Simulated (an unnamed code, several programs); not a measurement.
Cs2NaYF6 (started from an entry of an open crystallographic database), relaxed with PBE in the unnamed code (plane waves, PAW): the symmetry is Fm-3m (No. 225, cubic); conventional cell a = 9.203 Å, 19.49 Å³ an atom. Around Cs lie 12 F at 3.26 Å; around Na lie 6 F at 2.41 Å; around Y lie 6 F at 2.19 Å; around F lie 1 Y at 2.19 Å and 1 Na at 2.41 Å and 4 Cs at 3.26 Å. The cell was then scaled with its shape and fractional coordinates held, which makes it stiffer than a relaxed compression. The values are computed, spin-unpolarised, and not measurements.

```
V (Å³/atom)  E (meV/atom)
     18.317         11.98
     18.901          2.84
     19.486          0.00
     20.655          9.53
```

Problem. Pass a cubic E = c₀ + c₁u + c₂u² + c₃u³, with u = V − 19.340 Å³, through these points.

Solution. c₀ = 0.17, c₁ = -2.332, c₂ = 8.211, c₃ = -0.7783 (meV and Å³).

Problem. Where is the minimum, and what bulk modulus follows?

Solution. dE/du = 0 at u = +0.145, so V₀ = 19.49 Å³. B = V₀ d²E/dV² = 19.49 × (2c₂ + 6c₃u) = 19.49 × 15.745 = 307 meV/Å³, and 1 meV/Å³ is 0.16022 GPa: 49 GPa. A third-order Birch-Murnaghan fit to all five points gives 19.48 Å³ and 49 GPa.

Problem. Predict the energy and the pressure at the withheld volume, 20.071 Å³.

Solution. With u = +0.731: E ≈ 2.55 meV and P = −dE/dV ≈ -1.35 GPa. The run gives 2.59 meV and, from its stress, -1.33 GPa.

Timing: 5 of the runs behind this (PBE single point; inputs of 10 atoms) took 2.1 to 2.4 s of wall time each (median 2.1 s), on 2 threads of Arm Neoverse V2. Launch command: `dft run input.yaml --threads 2 --pin off --max-ram 3686MiB --backend cpu --events-out ev --progress --plain --runs-dir out`. The hosts were shared with other jobs. The unnamed code was a development build.
